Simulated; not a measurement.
**NbPd$_{3}$: enthalpy against pressure**

NbPd$_{3}$, I4/mmm, a = 3.877 Å, c = 7.966 Å. The structure is a COD entry; whether it is the stable form wasn't checked. The program: PBEsol, PAW, 420 eV, Γ-centred 16×16×16 mesh on 4 atoms, Gaussian smearing 0.10 eV; no spin polarisation. Cell and atoms are relaxed at each pressure, and no other structure is tried, so the rows at high pressure may lie past a change of phase. y is the enthalpy over the state at zero pressure; there V0 = 14.971 Å³/atom. The pressures are the targets, met within 0.05 GPa.

```tsv
P (GPa)	y (eV/atom)
-1.0	-0.0936
0.0	0.0000
1.0	0.0932
4.0	0.3705
12.0	1.0943
25.0	2.2287
50.0	?
90.0	7.3855
```

Fit y = c1 P + c2 P² + c3 P³ to the other rows, say what c1 and c2 mean, and predict the missing value.

Least squares on the rows shown. y = 0.093294 P − 0.00018168 P² + 6.3196×10⁻⁷ P³. Since dH/dP = V, c1 is V0: 0.093294 eV/GPa × 160.2 = 14.946 Å³ against 14.971; c2 = −V0/(2B0) gives B0 = 257 GPa, where a Birch–Murnaghan fit to the volumes of the same runs (not shown) gives 229 GPa: a cubic over this range folds the higher terms into c2. At P = 50.0 the fit asked for gives 4.2895 eV/atom. The run gave 4.2980 eV/atom, so the fit is 0.0085 eV/atom too low, 0.11 % of the span of the series, against an rms of 0.0001 eV/atom on the fitted rows. With a term in P⁴ added, a fit to the same known rows predicts 4.2997 eV/atom, so most of the miss is curvature that the known rows already hold.

Time and hardware: 8 of the runs behind this (inputs of 4 atoms) took 59 s to 2.4 min of wall time each (median 1.8 min), on one thread of Arm Neoverse V2 or Intel Xeon Platinum 8488C (Sapphire Rapids). Of these: PBEsol cell relaxation, 2.4 min. Launch command of the longest: `dft run input.yaml --threads 1 --pin off --max-ram 3072MiB --backend cpu --events-out ev --progress --plain --runs-dir out`. The hosts were shared, and the program was a development build.
